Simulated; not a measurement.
## TiSe2: the effect of functional

TiSe2:

```
Se Ti
1.0
     3.55942    0.00000    0.00000
    -1.77971    3.08255    0.00000
     0.00000    0.00000    6.04376
Se Ti
2 1
Direct
  0.66667 0.33333 0.74480
  0.33333 0.66667 0.25520
  0.00000 0.00000 0.00000
```

The cell isn't the ideal one: volume scaled by 1.02.

Alike in all runs:

* Program: an electronic-structure code
* Task: single point
* Potentials or basis: all-electron LAPW, scalar-relativistic
* Cutoff: 244 eV (chosen from the basis error)
* Basis error allowed: 0.002 eV/atom
* k mesh: 9 × 9 × 5
* Occupations: fermi-dirac, width 0.05 eV
* Spin: no spin polarisation

| functional | pressure (GPa) | largest force (eV/Å) |
| --- | --- | --- |
| LDA | -6.2 | 0.46 |
| PBEsol | -3.8 | 0.29 |
| r2SCAN | ? | ? |

Question: What does the run with functional r2SCAN give?

Answer: Pressure -0.8 GPa; largest force 0.36 eV/Å.

Caveats: this functional lacks dispersion, which binds the layers, so the pressure and a relaxed spacing across them are unreliable (some runs).

Wall-clock times with 3 atoms in the input: LDA single point, 3.7 s; PBEsol single point, 3.8 s; r2SCAN single point, 6.2 s. They ran on 2 threads of AMD EPYC 9R45 (Zen 5). Each time covers all that its run computed. The hosts were shared, so the times are rough. The program was a development build.
